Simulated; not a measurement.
# TiSi: the effect of functional

The system is TiSi.

```xyz
2
Lattice="3.8489 0.0000 0.0000 0.0000 1.8305 2.1676 0.0000 -1.8305 2.1676" Properties=species:S:1:pos:R:3 pbc="T T T"
Ti    0.0000    0.0000    0.1944
Si    1.9245    0.0000    2.4133
```

The cell comes from a database or a generator and needn't be the stable form of this composition.

The cell isn't the ideal one: volume scaled by 1.04.

Alike in all runs:

- Program: an electronic-structure code
- Task: single point
- Potentials or basis: built-in PAW
- k mesh: 7 × 10 × 10
- Occupations: fermi-dirac, width 0.05 eV
- Spin: no spin polarisation

Q: One run gave: pressure -12.4 GPa; largest force 0.02 eV/Å. Which functional did it use?
A. PBEsol
B. r2SCAN
C. LDA

A: C.

```csv
functional,cutoff,pressure (GPa),largest force (eV/Å)
LDA,420 eV (not typed: the program's choice for these potentials),-12.4,0.02
PBEsol,420 eV (not typed: the program's choice for these potentials),-9.1,0.03
r2SCAN,500 eV (not typed: the program's choice for these potentials),-6.9,0.03
```

Caveats: the PAW data sets come from PBE, with cores solved anew for the run's functional, which leaves a small shift of forces and pressure.

Runs at the PBE level aren't shown here.

Wall time of the runs with 2 atoms in the input: PBEsol single point, 6 s; LDA single point, 7.5 s; r2SCAN single point, 15 s. They ran on 2 threads of Intel Xeon at 2.5 GHz (Skylake/Cascade Lake). Each time covers all that its run computed. The hosts were shared, and the program was a development build.
